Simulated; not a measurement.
A 4-atom cell of InSe (C2/m) from a materials database at its r2SCAN+rVV10 geometry, run at 3 levels of theory. Calculated for a static, non-magnetic cell.

The r2SCAN input:
```yaml
crystal:
  lattice:
    - [5.8791337507, -2.0549058466, 0.068143251]
    - [5.8791337507, 2.0549058466, 0.068143251]
    - [-1.683320267, 0.0, 4.3858737115]
  atoms:
    - { symbol: In, position: [0.1131988104, 0.1131988104, 0.9651314868] }
    - { symbol: In, position: [0.8868011896, 0.8868011896, 0.0348685132] }
    - { symbol: Se, position: [0.3425801077, 0.3425801077, 0.3509444884] }
    - { symbol: Se, position: [0.6574198923, 0.6574198923, 0.6490555116] }
kpoints:
  mp_grid: { grid: [6, 6, 6] }
  band_path:
    path:
      - [0.0, 0.0, 0.0]
      - [-0.2847313086, 0.2847313086, 0.0]
      - [-0.7152686914, -0.2847313086, 0.0]
      - [-0.5, -0.5, 0.0]
      - [-0.5, -0.5, 0.5]
      - [-0.7454766969, -0.2545233031, 0.5]
      - [-0.2545233031, 0.2545233031, 0.5]
      - [0.0, 0.0, 0.5]
      - [-0.5, 0.0, 0.5]
      - [0.286458, 0.286458, -0.333333]
      - [0.403646, 0.403646, -0.052083]
    npoints: 1
hamiltonian:
  xc: r2scan
scf:
  occupations: { method: fixed }
  n_extra_bands: 5
output:
  forces: true
  stress: true
  eigenvalues: true
  write_density: true
  write_potential: true
  elf: true
  volumetric_format: npy
```

Main results, then, where recorded, the levels near the gap in eV from the Fermi energy (columns number the bands from 0), one row a point of the path (Γ, C, C₂, Y₂, M₂, D, D₂, A, L₂, (0.286, 0.286, -1/3), (0.404, 0.404, -0.052)):
```
Crystal: 4 atoms, lattice volume = 106.443 Å³
Symmetry: 4 space group operations
Space group: C2/m (ITA 12)
```
```
Basis set: ecut = 500 eV, 2741 PW (Γ)
k-points: 68 of 216
SCF converged after 7 iterations
Free energy (F): -22182.469684 eV
Fermi energy:    7.966290 eV
--- Forces (eV/Å), atoms counted from 1 ---
  atom   1  In      0.01028      0.00000    -0.00481
  atom   2  In    -0.01028      0.00000      0.00481
  atom   3  Se      0.00517      0.00000    -0.02750
  atom   4  Se    -0.00517      0.00000      0.02750
--- Stress (GPa, compression-positive) ---
        0.866300       0.000000      -0.013709
        0.000000       0.933252       0.000000
       -0.013710       0.000000       0.971932
  P = ⅓ Tr σ = 0.9238 GPa (9.238 kbar)
```
```tsv
band_24	band_25	band_26	band_27	band_28	band_29	band_30	band_31
-3.690	-2.538	-2.318	-1.705	-1.418	3.004	3.633	4.306
-2.633	-2.347	-1.849	-1.286	-1.231	2.721	2.850	4.042
-2.633	-2.347	-1.849	-1.286	-1.231	2.721	2.850	4.042
-2.761	-2.480	-1.234	-0.873	-0.277	1.544	3.082	3.301
-2.431	-1.725	-1.558	-1.059	-0.448	2.479	3.490	3.559
-4.062	-3.543	-2.420	-2.270	-1.146	1.575	3.694	4.231
-4.062	-3.543	-2.420	-2.270	-1.146	1.575	3.694	4.231
-2.180	-1.916	-1.630	-1.265	-0.259	1.355	2.629	3.947
-3.825	-3.285	-2.496	-2.417	-1.709	2.530	3.544	4.418
-3.334	-1.981	-1.383	-1.217	0.023	1.644	3.241	4.250
-2.853	-2.704	-1.141	-0.934	-0.379	1.290	3.185	4.040
```

With r2SCAN the valence top lies at k = (0.286, 0.286, -1/3) and the conduction bottom at k = (0.404, 0.404, -0.052), 1.27 eV higher; the smallest vertical gap, at A, is 1.61 eV.

Question: Another run on the same cell gave
```
Basis set: ecut = 420 eV, 2081 PW (Γ)
k-points: 24 of 64
hybrid outer 1: dexx = +1.837e-2 eV, tail = 1.09e-4 eV
hybrid outer 2: dexx = +1.079e-6 eV, tail = 3.96e-8 eV, Δε = 1.88e-3 eV, ΔF = 5.78e-3 eV/Å
hybrid SCF converged: 2 outer / 13 inner (+3 warm-up)
Free energy (F): -22146.775953 eV
Fermi energy:    7.564414 eV
--- Forces (eV/Å), atoms counted from 1 ---
  atom   1  In      0.08677      0.00000    -0.01724
  atom   2  In    -0.08677      0.00000      0.01724
  atom   3  Se    -0.01243      0.00000    -0.08870
  atom   4  Se      0.01243      0.00000      0.08870
--- Stress (GPa, compression-positive) ---
        0.290472       0.000000      -0.177530
        0.000000       0.789492       0.000000
       -0.177530       0.000000       0.580748
  P = ⅓ Tr σ = 0.5536 GPa (5.536 kbar)
```
```tsv
band_24	band_25	band_26	band_27	band_28	band_29	band_30	band_31
-3.708	-2.519	-2.282	-1.656	-1.318	3.703	4.193	4.848
-2.618	-2.336	-1.765	-1.135	-1.108	3.232	3.492	4.642
-2.618	-2.336	-1.765	-1.135	-1.108	3.232	3.492	4.642
-2.751	-2.442	-1.135	-0.730	-0.051	2.075	3.595	3.827
-2.376	-1.641	-1.470	-0.938	-0.232	3.036	4.008	4.162
-4.148	-3.601	-2.414	-2.241	-0.996	2.137	4.267	4.826
-4.148	-3.601	-2.414	-2.241	-0.996	2.137	4.267	4.826
-2.105	-1.858	-1.556	-1.146	-0.069	1.899	3.162	4.551
-3.906	-3.318	-2.465	-2.377	-1.621	3.173	4.077	5.047
-3.352	-1.916	-1.285	-1.114	0.251	2.160	3.813	4.869
-2.852	-2.690	-1.039	-0.797	-0.165	1.809	3.699	4.627
```
Which level of theory and mesh gave it?

Answer: It is HSE06, judged by the exchange loop and the size of the gap (a near hybrid could fit too), on 4×4×4; the blocks that differ from the first input, but for the band path:
```yaml
kpoints:
  mp_grid: { grid: [4, 4, 4] }
hamiltonian:
  xc: hse06
```
HSE06 gives an indirect gap of 1.56 eV, from k = (0.286, 0.286, -1/3) to k = (0.404, 0.404, -0.052); the least direct gap is 1.91 eV at k = (0.286, 0.286, -1/3). The mean pressure at these positions is +0.6 GPa, compression counted positive. The stress of a hybrid is loosely converged here.

PBE0. Against the first input these blocks differ (the band path and keys that only write files left aside):
```yaml
kpoints:
  mp_grid: { grid: [4, 4, 4] }
hamiltonian:
  xc: pbe0
```

```
Basis set: ecut = 420 eV, 2081 PW (Γ)
k-points: 24 of 64
hybrid outer 1: dexx = +2.808e-2 eV, tail = 1.42e-4 eV
hybrid outer 2: dexx = +3.243e-6 eV, tail = 8.34e-8 eV, Δε = 2.78e-3 eV, ΔF = 5.46e-3 eV/Å
hybrid outer 3: dexx = +8.144e-10 eV, tail = 6.27e-10 eV, Δε = 7.08e-5 eV, ΔF = 2.35e-4 eV/Å
hybrid SCF converged: 3 outer / 16 inner (+3 warm-up)
Free energy (F): -22145.238736 eV
Fermi energy:    7.242662 eV
--- Forces (eV/Å), atoms counted from 1 ---
  atom   1  In      0.09183      0.00000    -0.02268
  atom   2  In    -0.09183      0.00000      0.02268
  atom   3  Se    -0.01807      0.00000    -0.11540
  atom   4  Se      0.01807      0.00000      0.11540
--- Stress (GPa, compression-positive) ---
        0.115520       0.000000      -0.192307
        0.000000       0.631029       0.000000
       -0.192306       0.000000       0.482405
  P = ⅓ Tr σ = 0.4097 GPa (4.097 kbar)
```
```tsv
band_24	band_25	band_26	band_27	band_28	band_29	band_30	band_31
-3.796	-2.595	-2.338	-1.717	-1.366	4.397	4.860	5.510
-2.692	-2.392	-1.815	-1.172	-1.141	3.885	4.157	5.320
-2.692	-2.392	-1.815	-1.172	-1.141	3.885	4.157	5.320
-2.815	-2.493	-1.170	-0.764	-0.048	2.680	4.250	4.478
-2.435	-1.684	-1.510	-0.977	-0.240	3.677	4.663	4.821
-4.252	-3.685	-2.485	-2.312	-1.016	2.772	4.934	5.500
-4.252	-3.685	-2.485	-2.312	-1.016	2.772	4.934	5.500
-2.152	-1.899	-1.605	-1.186	-0.075	2.526	3.806	5.209
-4.001	-3.409	-2.530	-2.436	-1.670	3.837	4.733	5.733
-3.434	-1.967	-1.321	-1.154	0.281	2.753	4.472	5.531
-2.925	-2.753	-1.068	-0.831	-0.139	2.376	4.356	5.304
```

PBE0 gives an indirect gap of 2.10 eV, from k = (0.286, 0.286, -1/3) to k = (0.404, 0.404, -0.052); the least direct gap is 2.47 eV at k = (0.286, 0.286, -1/3). With the atoms held, the mean pressure is +0.4 GPa (compression positive). (The program warns that its thresholds are loose for a hybrid's stress.)

The hybrids run on coarser meshes, which limits their stresses and small splittings of levels.

Totals of different functionals can't be compared.

No spin-orbit coupling is included; it can move band edges with weight on the heavy atoms by tenths of an eV.

The meshes of the hybrids are coarse, so their gaps aren't converged to the digits shown.

Run times: 6 timed runs behind this (inputs of 4 atoms) took 12 s to 3.8 min of wall time each (median 2.1 min), on 2 threads of Arm Neoverse V1. Of these: PBE band structure, 12 s; r2SCAN single point, 24 s; r2SCAN+rVV10 relaxation, 3.2 min; HSE06 single point, 3.8 min; PBE0 single point, 3.8 min. Launch command: `dft run input.yaml --threads 2 --pin off --max-ram 2211MiB --backend cpu --events-out ev --progress --plain --runs-dir out`. This isn't a like-for-like benchmark. The hosts were shared, and the program was a development build.
